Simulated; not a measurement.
**CaCN₂: input, output and frames of a trajectory**

The calculation used DFT PBE, scalar-relativistic, plane waves, PAW. Cutoff 420 eV, shifted (0.5, 0.5, 0.5 steps) 2×2×2 k-points, Fermi–Dirac smearing of 0.039 eV. The mesh is coarse. No spin polarisation.

16 atoms, starting at 1.01 times the perfect crystal's volume (space group R-3m, the cell as given, not relaxed at this level); Langevin thermostat at 450 K (friction 0.05 fs⁻¹), fixed cell; 30 steps of 8 fs. The run is short and not equilibrated. The time step is too long for these atoms, so the motion is inaccurate.

The calculation hadn't finished when its time ran out.

Command:
```bash
dft run input.yaml --threads 4 --pin off --max-ram 5120MiB --backend cpu --events-out ev --progress --plain --runs-dir out
```

Input:
```yaml
crystal:
  lattice:
    - [0.0, 4.2875422682, 4.9211023082]
    - [-3.7131205241, -2.1437711341, 4.9211023082]
    - [3.7131205241, -2.1437711341, 4.9211023082]
  atoms:
    - { symbol: Ca, position: [0.0, 0.0, 0.0] }
    - { symbol: Ca, position: [0.0, 0.5, 0.5] }
    - { symbol: Ca, position: [0.5, 0.5, 0.0] }
    - { symbol: Ca, position: [0.5, 0.0, 0.5] }
    - { symbol: C, position: [0.5, 0.5, 0.5] }
    - { symbol: C, position: [0.5, 0.0, 0.0] }
    - { symbol: C, position: [0.0, 0.0, 0.5] }
    - { symbol: C, position: [0.0, 0.5, 0.0] }
    - { symbol: "N", position: [0.415, 0.415, 0.415] }
    - { symbol: "N", position: [0.415, 0.915, 0.915] }
    - { symbol: "N", position: [0.915, 0.915, 0.415] }
    - { symbol: "N", position: [0.915, 0.415, 0.915] }
    - { symbol: "N", position: [0.585, 0.585, 0.585] }
    - { symbol: "N", position: [0.585, 0.085, 0.085] }
    - { symbol: "N", position: [0.085, 0.085, 0.585] }
    - { symbol: "N", position: [0.085, 0.585, 0.085] }
basis:
  ecutwfc: 420
kpoints:
  mp_grid: { grid: [2, 2, 2], shift: [0.5, 0.5, 0.5] }
hamiltonian:
  xc: pbe
scf:
  occupations: { method: fermi_dirac, width: 0.0388 }
  lower_state_search: "off"
  convergence: { dr2_threshold: 1.0e-07 }
output:
  forces: true
  stress: true
md:
  timestep: 8.0
  n_steps: 30
  ensemble: nvt_langevin
  temperature: 450.0
  initial_velocities: maxwell_boltzmann
  seed: 85223
  friction: 0.05
```

Output (its end):
```
...
SCF iter   7: F=—  HF=-11192.978646 eV  |F-HF|=—  |Δ(HF+E_count)|=   5.76e-2  Δρ=6.02e-3  dr2=1.11e-1  ethr=5.36e-4  ⟨swp⟩=2.0  Hψ=318  notcnv=0  defer=32
SCF iter   8: F=—  HF=-11192.991741 eV  |F-HF|=—  |Δ(HF+E_count)|=   1.31e-2  Δρ=2.80e-3  dr2=1.82e-2  ethr=1.16e-4  ⟨swp⟩=2.0  Hψ=257  notcnv=0  defer=32
SCF iter   9: F=—  HF=-11192.996633 eV  |F-HF|=—  |Δ(HF+E_count)|=   4.89e-3  Δρ=2.00e-3  dr2=1.04e-2  ethr=1.90e-5  ⟨swp⟩=2.0  Hψ=342  notcnv=0  defer=32
SCF iter  10: F=—  HF=-11192.996825 eV  |F-HF|=—  |Δ(HF+E_count)|=   1.92e-4  Δρ=1.11e-3  dr2=3.62e-3  ethr=1.09e-5  ⟨swp⟩=2.0  Hψ=294  notcnv=0  defer=32
SCF iter  11: F=—  HF=-11192.996681 eV  |F-HF|=—  |Δ(HF+E_count)|=   1.44e-4  Δρ=6.09e-4  dr2=1.18e-3  ethr=3.77e-6  ⟨swp⟩=2.0  Hψ=228  notcnv=0  defer=32
SCF iter  12: F=—  HF=-11192.996635 eV  |F-HF|=—  |Δ(HF+E_count)|=   4.57e-5  Δρ=3.16e-4  dr2=2.32e-4  ethr=1.22e-6  ⟨swp⟩=1.2  Hψ=225  notcnv=0  defer=32
SCF iter  13: F=—  HF=-11192.996617 eV  |F-HF|=—  |Δ(HF+E_count)|=   1.87e-5  Δρ=1.55e-4  dr2=4.88e-5  ethr=2.41e-7  ⟨swp⟩=2.0  Hψ=318  notcnv=0  defer=32
SCF iter  14: F=—  HF=-11192.996373 eV  |F-HF|=—  |Δ(HF+E_count)|=   2.44e-4  Δρ=1.04e-4  dr2=2.24e-5  ethr=5.08e-8  ⟨swp⟩=2.5  Hψ=347  notcnv=0  defer=32
SCF iter  15: F=—  HF=-11192.996370 eV  |F-HF|=—  |Δ(HF+E_count)|=   2.23e-6  Δρ=5.51e-5  dr2=8.09e-6  ethr=2.33e-8  ⟨swp⟩=2.0  Hψ=306  notcnv=0  defer=32
SCF iter  16: F=—  HF=-11192.996370 eV  |F-HF|=—  |Δ(HF+E_count)|=   6.25e-7  Δρ=2.22e-5  dr2=1.43e-6  ethr=8.42e-9  ⟨swp⟩=2.0  Hψ=319  notcnv=0  defer=32
SCF iter  17: F=—  HF=-11192.996370 eV  |F-HF|=—  |Δ(HF+E_count)|=   5.22e-8  Δρ=1.46e-5  dr2=6.12e-7  ethr=1.49e-9  ⟨swp⟩=1.8  Hψ=227  notcnv=0  defer=32
SCF iter  18: F=—  HF=-11192.996370 eV  |F-HF|=—  |Δ(HF+E_count)|=   3.60e-8  Δρ=7.75e-6  dr2=1.86e-7  ethr=6.38e-10  ⟨swp⟩=2.2  Hψ=273  notcnv=0  defer=32
SCF iter  19: F=-11192.996370 eV  HF=-11192.996370 eV  |F-HF|=1.65e-8  |Δ(HF+E_count)|=   1.19e-8  Δρ=3.13e-6  dr2=2.40e-8  ethr=1.04e-10  ⟨swp⟩=4.5  Hψ=767  notcnv=0
SCF 6 converged in 19 iterations: F = -11192.996370 eV  dr2 = 2.40e-8
  greatest PAW one-centre occupation: 0.999 electrons in one spin orbital (limit 2), on the Ca atom at site 1 (counted from 0), in its partial waves of l = 1
md step     5: t =    40.00 fs T = 6647086438.3 K  F+E_penalty+E_count = -11192.99636957 eV  E_kin = 13747238.174674 eV  P_inst = 6247594.2037 GPa (19 SCF iters)
```

Frames along the run (Å, eV/Å; dE is the potential energy from the first frame):

```xyz
16
Lattice="0.000 4.288 4.921 -3.713 -2.144 4.921 3.713 -2.144 4.921" Properties=species:S:1:pos:R:3:forces:R:3 pbc="T T T" time_fs=0.00 dE_eV=0.0000 T_K=422
Ca    0.000    0.000    0.000    0.000    0.000    0.000
Ca    0.000   -2.144    4.921    0.000    0.000    0.000
Ca   -1.857    1.072    4.921    0.000    0.000    0.000
Ca    1.857    1.072    4.921    0.000    0.000    0.000
C     0.000    0.000    7.382    0.000    0.000    0.000
C     0.000    2.144    2.461    0.000    0.000    0.000
C     1.857   -1.072    2.461    0.000    0.000    0.000
C    -1.857   -1.072    2.461    0.000    0.000    0.000
N     0.000    0.000    6.127    0.000    0.000    1.621
N     0.000   -2.144   11.048    0.000    0.000    1.621
N    -1.857    1.072   11.048    0.000    0.000    1.621
N     1.857    1.072   11.048    0.000    0.000    1.621
N     0.000    0.000    8.637    0.000    0.000   -1.621
N     0.000    2.144    3.715    0.000    0.000   -1.621
N     1.857   -1.072    3.715    0.000    0.000   -1.621
N    -1.857   -1.072    3.715    0.000    0.000   -1.621
16
Lattice="0.000 4.288 4.921 -3.713 -2.144 4.921 3.713 -2.144 4.921" Properties=species:S:1:pos:R:3:forces:R:3 pbc="T T T" time_fs=8.00 dE_eV=1.5800 T_K=1411
Ca    0.001    0.015   -0.028   -0.014   -0.334    0.540
Ca    0.000   -2.152    4.949   -0.051   -0.442    0.299
Ca   -1.876    1.072    4.890    0.069    0.294    0.305
Ca    1.850    1.088    4.885    0.063    0.298    0.367
C    -0.010   -0.029    7.374    0.418    0.330    7.901
C     0.080    2.161    2.493   -0.906    0.053    1.162
C     1.860   -1.082    2.520   -0.237    0.113  -12.884
C    -1.757   -1.036    2.522   -1.009   -0.656   -7.446
N    -0.033   -0.015    6.239   -0.204   -0.059  -10.090
N     0.012   -2.163   11.152    0.331   -0.055   -4.855
N    -1.890    1.064   11.067    0.424    0.118    2.422
N     1.880    1.071   11.040    0.604    0.462    4.517
N     0.055    0.022    8.599   -0.330   -0.347    1.984
N    -0.051    2.207    3.690    0.586   -0.249    3.146
N     1.815   -1.144    3.648   -0.051    0.066   10.084
N    -1.847   -1.128    3.709    0.310    0.409    2.551
16
Lattice="0.000 4.288 4.921 -3.713 -2.144 4.921 3.713 -2.144 4.921" Properties=species:S:1:pos:R:3:forces:R:3 pbc="T T T" time_fs=16.00 dE_eV=77.8960 T_K=863571
Ca    0.010    0.010   -0.042   -0.361    1.327   -0.743
Ca    0.002   -2.131    4.960    0.026    1.331   -0.468
Ca   -1.897    1.063    4.843    0.829   -1.488    0.724
Ca    1.842    1.108    4.875   -0.663   -2.259    0.066
C     0.001   -0.012    7.665   -3.663   -2.376  -44.101
C     0.126    2.212    2.594   -1.628   -1.050   -7.617
C     1.854   -1.069    1.978   25.563   11.379  394.678
C    -1.698   -1.007    2.309    3.382    0.599   56.040
N    -0.107   -0.030    5.939    0.811    0.389    6.368
N     0.027   -2.218   11.075    0.853    1.397    5.830
N    -1.901    1.056   11.187  -25.697  -11.974 -389.412
N     1.914    1.093   11.204   -4.646   -2.014  -50.055
N     0.089    0.061    8.644    2.771    2.550   37.327
N    -0.062    2.235    3.785    0.739   -0.113    1.085
N     1.766   -1.194    3.982    0.841    1.187   -4.235
N    -1.836   -1.153    3.794    0.842    1.115   -5.487
16
Lattice="0.000 4.288 4.921 -3.713 -2.144 4.921 3.713 -2.144 4.921" Properties=species:S:1:pos:R:3:forces:R:3 pbc="T T T" time_fs=24.00 dE_eV=2763.4344 T_K=8243368904
Ca    0.025    0.009   -0.065    1.396   -3.766    2.965
Ca    0.003   -2.080    4.927    3.602   -5.340    0.161
Ca   -1.880    1.050    4.809   -2.085    4.081   -0.792
Ca    1.847    1.096    4.875    1.484    3.508    0.535
C    -0.152   -0.078    5.950 -314.008 -37776.590  730.524
C     0.077    2.211    2.350   -0.332    6.189   54.524
C     2.933   -0.554   18.558   -7.311   -1.851   -1.872
C    -1.515   -0.982    4.593    2.634    3.379   22.739
N    -0.151    0.009    5.948  316.674 37778.998 -724.788
N     0.073   -2.217   11.249    0.003   -6.928  -48.388
N    -2.837    0.608   -3.058   -0.305   -0.671   -1.025
N     1.763    1.057    9.472   -2.972   -2.551    1.822
N     0.229    0.204   10.038    1.249    0.673   -1.419
N    -0.021    2.248    3.848    2.146   -1.151   -5.760
N     1.752   -1.207    4.034    5.984    5.995   -2.161
N    -1.823   -1.110    3.633   -8.160   -3.973  -27.066
16
Lattice="0.000 4.288 4.921 -3.713 -2.144 4.921 3.713 -2.144 4.921" Properties=species:S:1:pos:R:3:forces:R:3 pbc="T T T" time_fs=32.00 dE_eV=351.1630 T_K=14815254795
Ca    0.065   -0.066   -0.055  -31.592   29.616  112.810
Ca    0.059   -2.106    4.872 1008.885  810.984 -315.431
Ca   -1.858    1.106    4.767   -0.929   -0.294    0.205
Ca    1.873    1.127    4.861    2.136   -0.950    0.830
C   -13.755 -1622.180   36.173   26.577   11.923  -11.752
C     0.027    2.483    4.515   -7.628    4.696   64.318
C     3.342   -0.308   29.611 -1008.431 -812.527  313.370
C    -1.259   -0.852    7.087    1.852   -2.092    0.068
N    11.481 1391.026  -20.716   33.956  -13.431 -111.821
N     0.132   -2.469    9.602   -2.584    2.892   -0.548
N    -3.458    0.254  -12.627  -27.904   -8.573   13.855
N     1.555    0.951    8.397   -2.012    2.427    0.715
N     0.386    0.310   10.909    1.405    0.597    1.830
N     0.119    2.234    3.642    6.316  -24.779  -64.782
N     1.953   -1.030    3.962    1.676    0.205   -0.542
N    -2.134   -1.212    2.529   -1.722   -0.695   -3.125
16
Lattice="0.000 4.288 4.921 -3.713 -2.144 4.921 3.713 -2.144 4.921" Properties=species:S:1:pos:R:3:forces:R:3 pbc="T T T" time_fs=40.00 dE_eV=164.2467 T_K=6647086438
Ca   -0.312    0.241    1.393  -16.720  -22.956    6.203
Ca   13.102    8.310    0.768    7.052   65.935  -94.921
Ca   -1.840    1.137    4.734   -5.941   12.599  -24.187
Ca    1.908    1.118    4.846  -15.926   -3.618   21.551
C   -21.744 -2709.031   55.935    4.493    1.620    4.900
C    -0.359    2.881    8.723    0.648    0.615   -0.587
C   -39.645  -35.083   50.497  -39.813  244.842 -175.794
C    -0.970   -0.893    8.732   18.257    1.727  -20.009
N    20.560 2322.969  -42.711   13.330  -81.603  106.495
N     0.061   -2.525    8.459   -6.775    0.230    0.940
N    -4.946   -0.325  -18.523    8.900    3.225   10.454
N     1.347    0.962    7.705   -4.441   -1.662   -4.982
N     0.523    0.398   11.558  -85.368  -48.072    7.668
N     0.474    1.320    1.113   -2.128   20.211   -5.950
N     2.153   -0.907    3.884    3.723    1.102   -0.446
N    -2.410   -1.328    1.691  120.711 -194.195  168.665
```

Timing: of two timed runs behind this (inputs of 16 atoms; 1 unconverged or failed), the shorter lasted 2.7 s of wall time and the longer 3.6 min, on 4 threads (processor not recorded). The program was a development build.
